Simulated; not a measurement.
Input and command of a plane-wave DFT calculation:

```yaml
crystal:
  lattice:
    - [1.816178, -2.117624, 0.0794577875]
    - [1.816178, 2.117624, 0.0794577875]
    - [0.1664221125, 0.0, 3.803934]
  atoms:
    - { symbol: Ti, position: [0.5, 0.5, 0.0] }
    - { symbol: Si, position: [0.0, 0.0, 0.5] }
basis:
  ecutwfc: 500
kpoints:
  mp_grid: { grid: [18, 18, 12] }
hamiltonian:
  xc: r2scan
scf:
  occupations: { method: gaussian, width: 0.15 }
output:
  forces: true
  stress: true
  eigenvalues: true
```

```bash
dft run input.yaml --threads 1 --pin off --max-ram 2560MiB --backend cpu --events-out ev --progress --plain --runs-dir out
```

Processor: Intel(R) Xeon(R) Platinum 8259CL CPU @ 2.50GHz (Skylake/Cascade Lake), 1 thread, on a host shared with other jobs.

**Question.** How long does it run, and how much memory does it take?

**Answer.** About 64 s on 1 thread of Intel(R) Xeon(R) Platinum 8259CL CPU @ 2.50GHz (Skylake/Cascade Lake), with other jobs on the host, peak memory 0.82 GiB. It solves 12 bands at 1037 k points (the mesh reduced by symmetry) with about 727 plane waves, in 7 SCF iterations.
